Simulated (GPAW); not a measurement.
# Zr2AlSi (Amm2) in GPAW: settings compared

Aim: see how the results for Zr2AlSi move with the level of theory and the settings. Levels: PBEsol, PBEsol+D3, PBEsol+D3(BJ), PBEsol+D3(BJ)+ATM. Tasks: relaxation of cell and atoms.

Everything below comes from runs of GPAW 26.7.0. Logs are shortened: lines on timing, memory, paths and dates and some standing lists are left out, and cuts for length are marked. The log counts tension as positive stress, the text compression.

**1. The crystal as given**

The structure is orthorhombic, space group Amm2 (No. 38). The conventional cell has a = 3.849 Å, b = 3.854 Å, c = 10.181 Å, α = 90.00°, β = 90.00°, γ = 90.00°. Zr (site symmetry mm2) is surrounded by 4 Al at 2.80 Å and 3 Si at 2.82 to 2.98 Å. Around Zr (site symmetry mm2) lie 4 Si at 2.80 Å and 3 Al at 2.82 to 2.98 Å. Around Si (site symmetry mm2) lie 2 Al at 2.52 Å and 5 Zr at 2.80 to 2.82 Å. Al (site symmetry mm2) has 2 Si at 2.52 Å and 5 Zr at 2.80 to 2.82 Å as nearest neighbours.

The cell comes from a database or a generator and needn't be the stable form of this composition.

**2. Relaxation of cell and atoms, PBEsol**

Input file run.py:

```python
from ase import Atoms
from ase.filters import FrechetCellFilter
from ase.io import write
from ase.optimize import BFGS
from gpaw import GPAW, PW, setup_paths

setup_paths.insert(0, '.')

atoms = Atoms(['Zr', 'Zr', 'Si', 'Al'],
              cell=[[3.849486, 0.0, 0.0],
                    [0.0, 1.92723, 5.090512],
                    [0.0, -1.92723, 5.090512]],
              scaled_positions=[[0.5, 0.856287, 0.856287],
                                [0.0, 0.143421, 0.143421],
                                [0.5, 0.579731, 0.579731],
                                [0.0, 0.42056, 0.42056]],
              pbc=True)

calc = GPAW(mode=PW(600),
            xc='PBEsol',
            kpts={'size': (5, 5, 5), 'gamma': True},
            occupations={'name': 'fermi-dirac', 'width': 0.05},
            nbands=31,
            convergence={'density': 1e-05, 'forces': 0.0001},
            maxiter=150,
            txt='gpaw.txt')
atoms.calc = calc
opt = BFGS(FrechetCellFilter(atoms), trajectory='relax.traj', logfile='-')
done = opt.run(fmax=0.02, steps=60)
calc.write('gs.gpw')
write('result.traj', atoms)
print('Converged:', done)
print('Cell:', atoms.cell.cellpar().round(4))
print('Volume:', round(atoms.get_volume(), 4))
print(atoms.get_scaled_positions().round(5))
```

Potentials or basis: PAW data sets generated in the run's folder for this functional, pw.

The run is started by

```console
$ gpaw-setup -f PBEsol Al Si Zr
$ OMP_NUM_THREADS=1 python run.py
```

gpaw.txt:

```text
__  _  _
 | _ |_)|_||  |
 |__||  | ||/\| - 26.7.0

Input parameters:
  mode=PW(ecut=600.0),
  convergence={'density': 1e-05, 'forces': 0.0001},
  kpts=MonkhorstPack(size=(5, 5, 5), gamma=True),
  maxiter=150,
  nbands=31,
  occupations=Occupations(name='fermi-dirac', width=0.05),
  xc=XC(name='PBEsol')

Diagonalizing LCAO Hamiltonian
Converting LCAO to pw mode

            Zr

            Si

       Al

       Zr

Atoms  # Å, Bohr magnetons
|   | symbol |        x |         y |        z |    initial magnetic moments |
|---|--------|----------|-----------|----------|-----------------------------|
| 0 |     Zr | 1.924743 |  0.000000 | 8.717878 | ( 0.0000,  0.0000,  0.0000) |
| 1 |     Zr | 0.000000 | -0.000000 | 1.460173 | ( 0.0000,  0.0000,  0.0000) |
| 2 |     Si | 1.924743 | -0.000000 | 5.902255 | ( 0.0000,  0.0000,  0.0000) |
| 3 |     Al | 0.000000 | -0.000000 | 4.281731 | ( 0.0000,  0.0000,  0.0000) |

Unit cell  # Å
| periodic |        x |         y |        z |  lengths |    angles |
|----------|----------|-----------|----------|----------|-----------|
|      yes | 3.849486 |  0.000000 | 0.000000 | 3.849486 | 41.472586 |
|      yes | 0.000000 |  1.927230 | 5.090512 | 5.443117 | 90.000000 |
|      yes | 0.000000 | -1.927230 | 5.090512 | 5.443117 | 90.000000 |

Number of symmetries: 4
Symmetry operations  # r_c * U_cc + t_c -> r_c
|   | kind |            matrix            |
|---|------|------------------------------|
| 0 |  E   |  1, 0, 0,  0, 1, 0,  0, 0, 1 |
| 1 |  σ   |  1, 0, 0,  0, 0, 1,  0, 1, 0 |
| 2 |  σ   | -1, 0, 0,  0, 1, 0,  0, 0, 1 |
| 3 |  C2  | -1, 0, 0,  0, 0, 1,  0, 1, 0 |

BZ-sampling:
  Number of BZ points: 125
  Number of IBZ points: 27

  Monkhorst-Pack size: [5, 5, 5]
  Monkhorst-Pack shift: [0, 0, 0]
[... 227 lines left out ...]
Interpolating wave functions to new cell

            Zr

            Si

       Al

       Zr

Atoms  # Å, Bohr magnetons
|   | symbol |        x |         y |        z |    initial magnetic moments |
|---|--------|----------|-----------|----------|-----------------------------|
| 0 |     Zr | 1.922511 |  0.000000 | 8.705541 | ( 0.0000,  0.0000,  0.0000) |
| 1 |     Zr | 0.000000 | -0.000000 | 1.459612 | ( 0.0000,  0.0000,  0.0000) |
| 2 |     Si | 1.922511 | -0.000000 | 5.894021 | ( 0.0000,  0.0000,  0.0000) |
| 3 |     Al | 0.000000 | -0.000000 | 4.275985 | ( 0.0000,  0.0000,  0.0000) |

Unit cell  # Å
| periodic |        x |         y |        z |  lengths |    angles |
|----------|----------|-----------|----------|----------|-----------|
|      yes | 3.845022 |  0.000000 | 0.000000 | 3.845022 | 41.451322 |
|      yes | 0.000000 |  1.923607 | 5.083792 | 5.435550 | 90.000000 |
|      yes | 0.000000 | -1.923607 | 5.083792 | 5.435550 | 90.000000 |

Number of symmetries: 4
Symmetry operations  # r_c * U_cc + t_c -> r_c
|   | kind |            matrix            |
|---|------|------------------------------|
| 0 |  E   |  1, 0, 0,  0, 1, 0,  0, 0, 1 |
| 1 |  σ   |  1, 0, 0,  0, 0, 1,  0, 1, 0 |
| 2 |  σ   | -1, 0, 0,  0, 1, 0,  0, 0, 1 |
| 3 |  C2  | -1, 0, 0,  0, 0, 1,  0, 1, 0 |

BZ-sampling:
  Number of BZ points: 125
  Number of IBZ points: 27

  Monkhorst-Pack size: [5, 5, 5]
  Monkhorst-Pack shift: [0, 0, 0]
[... 189 lines left out ...]
|          7 |       -17.793 |     2.000 |
|          8 |        -1.164 |     2.000 |
|          9 |         3.424 |     2.000 |
|         10 |         6.142 |     2.000 |
|         11 |         6.812 |     2.000 |
|         12 |         7.219 |     2.000 |
[... 8 lines left out ...]
|         21 |        12.779 |     0.000 |
|         22 |        12.995 |     0.000 |
|        ... |               |           |
|         30 |        18.571 |     0.000 |

No gap
No difference between direct/indirect transitions

Stress tensor  # eV/Ang^3
|        x |        y |        z |
|----------|----------|----------|
| 0.014091 | 0.000000 | 0.000000 |
| 0.000000 | 0.024917 | 0.000000 |
| 0.000000 | 0.000000 | 0.016164 |

Forces  # eV/Ang
|       x |       y |        z |
|---------|---------|----------|
| 0.00000 | 0.00000 | -0.05970 |  # Zr   0
| 0.00000 | 0.00000 |  0.09095 |  # Zr   1
| 0.00000 | 0.00000 | -0.03110 |  # Si   2
| 0.00000 | 0.00000 | -0.00014 |  # Al   3

Interpolating wave functions to new cell

            Zr

            Si

       Al
[... 1064 lines left out ...]
       Zr

Atoms  # Å, Bohr magnetons
|   | symbol |         x |         y |        z |    initial magnetic moments |
|---|--------|-----------|-----------|----------|-----------------------------|
| 0 |     Zr |  1.922684 | -0.000000 | 8.664154 | ( 0.0000,  0.0000,  0.0000) |
| 1 |     Zr | -0.000000 | -0.000000 | 1.486498 | ( 0.0000,  0.0000,  0.0000) |
| 2 |     Si |  1.922684 | -0.000000 | 5.870274 | ( 0.0000,  0.0000,  0.0000) |
| 3 |     Al | -0.000000 | -0.000000 | 4.284216 | ( 0.0000,  0.0000,  0.0000) |

Unit cell  # Å
| periodic |         x |         y |        z |  lengths |    angles |
|----------|-----------|-----------|----------|----------|-----------|
|      yes |  3.845369 | -0.000000 | 0.000000 | 3.845369 | 40.579136 |
|      yes | -0.000000 |  1.876726 | 5.076289 | 5.412098 | 90.000000 |
|      yes | -0.000000 | -1.876726 | 5.076289 | 5.412098 | 90.000000 |

Number of symmetries: 4
Symmetry operations  # r_c * U_cc + t_c -> r_c
|   | kind |            matrix            |
|---|------|------------------------------|
| 0 |  E   |  1, 0, 0,  0, 1, 0,  0, 0, 1 |
| 1 |  σ   |  1, 0, 0,  0, 0, 1,  0, 1, 0 |
| 2 |  σ   | -1, 0, 0,  0, 1, 0,  0, 0, 1 |
| 3 |  C2  | -1, 0, 0,  0, 0, 1,  0, 1, 0 |

BZ-sampling:
  Number of BZ points: 125
  Number of IBZ points: 27

  Monkhorst-Pack size: [5, 5, 5]
  Monkhorst-Pack shift: [0, 0, 0]
[... 210 lines left out ...]
Stress tensor  # eV/Ang^3
|         x |         y |         z |
|-----------|-----------|-----------|
| -0.000642 |  0.000000 |  0.000000 |
|  0.000000 |  0.000145 | -0.000000 |
|  0.000000 | -0.000000 |  0.000371 |

Forces  # eV/Ang
|       x |       y |        z |
|---------|---------|----------|
| 0.00000 | 0.00000 |  0.01044 |  # Zr   0
| 0.00000 | 0.00000 | -0.00651 |  # Zr   1
| 0.00000 | 0.00000 | -0.00571 |  # Si   2
| 0.00000 | 0.00000 |  0.00180 |  # Al   3

# Writing to gs.gpw (mode='')
```

stdout:

```text
Step          Energy          fmax
BFGS:    0      -28.799213        0.526814
BFGS:    1      -28.806137        0.468461
BFGS:    2      -28.825145        0.109486
BFGS:    3      -28.825739        0.100517
BFGS:    4      -28.832340        0.055628
BFGS:    5      -28.832540        0.023010
BFGS:    6      -28.832543        0.011765
Converged: True
Cell: [ 3.8454  5.4121  5.4121 40.5791 90.     90.    ]
Volume: 73.2681
[[0.5     0.85339 0.85339]
 [0.      0.14642 0.14642]
 [0.5     0.57821 0.57821]
 [0.      0.42198 0.42198]]
```

It took 6.2 min on 1 thread of Arm Neoverse V1, shared host; peak memory 0.35 GiB.

Results:

| Property | Result |
| --- | --- |
| Free energy | -28.8325 eV |
| Relaxed volume | 18.32 Å³/atom |
| Relaxed cell | a = 3.845 Å, b = 5.412 Å, c = 5.412 Å, α = 40.58°, β = 90.00°, γ = 90.00° |
| Space group after relaxing (to 0.05 Å) | Amm2 (No. 38) |
| Energy gained by relaxing | 8.7 meV/atom |
| Ionic steps | 7 |
| Pressure after relaxing | 0.0 GPa |
| Largest force after relaxing | 0.010 eV/Å |
| Band gap on the k mesh | none (metal or under the smearing width) |

Forces on the atoms (eV/Å):
```
Zr   0.000  0.000  0.010
Zr   0.000  0.000 -0.007
Si   0.000  0.000 -0.006
Al   0.000  0.000  0.002
```

The path:
| step | energy change (eV) | largest force (eV/Å) | pressure (GPa) | volume (Å³) |
| --- | --- | --- | --- | --- |
| 1 | 0.0000 | 0.0958 | -3.45 | 75.53 |
| 2 | -0.0070 | 0.0910 | -2.95 | 75.20 |
| 3 | -0.0268 | 0.0622 | 0.36 | 73.22 |
| 4 | -0.0274 | 0.0590 | 0.28 | 73.26 |
| 5 | -0.0347 | 0.0125 | -0.38 | 73.49 |
| 6 | -0.0349 | 0.0124 | -0.13 | 73.34 |
| 7 | -0.0349 | 0.0104 | 0.01 | 73.27 |

Final structure:
```cif
data_structure
_symmetry_space_group_name_H-M 'P 1'
_symmetry_Int_Tables_number 1
_cell_length_a 3.8454
_cell_length_b 5.4121
_cell_length_c 5.4121
_cell_angle_alpha 40.579
_cell_angle_beta 90.000
_cell_angle_gamma 90.000
_cell_volume 73.27
loop_
_atom_site_label
_atom_site_type_symbol
_atom_site_fract_x
_atom_site_fract_y
_atom_site_fract_z
_atom_site_occupancy
Zr1 Zr 0.50000 0.85339 0.85339 1
Zr2 Zr 0.00000 0.14642 0.14642 1
Si1 Si 0.50000 0.57821 0.57821 1
Al1 Al 0.00000 0.42198 0.42198 1
```

Caveat: the real-space grid changes only in steps as the cell moves.

(Part 1 of 2 ends here.)
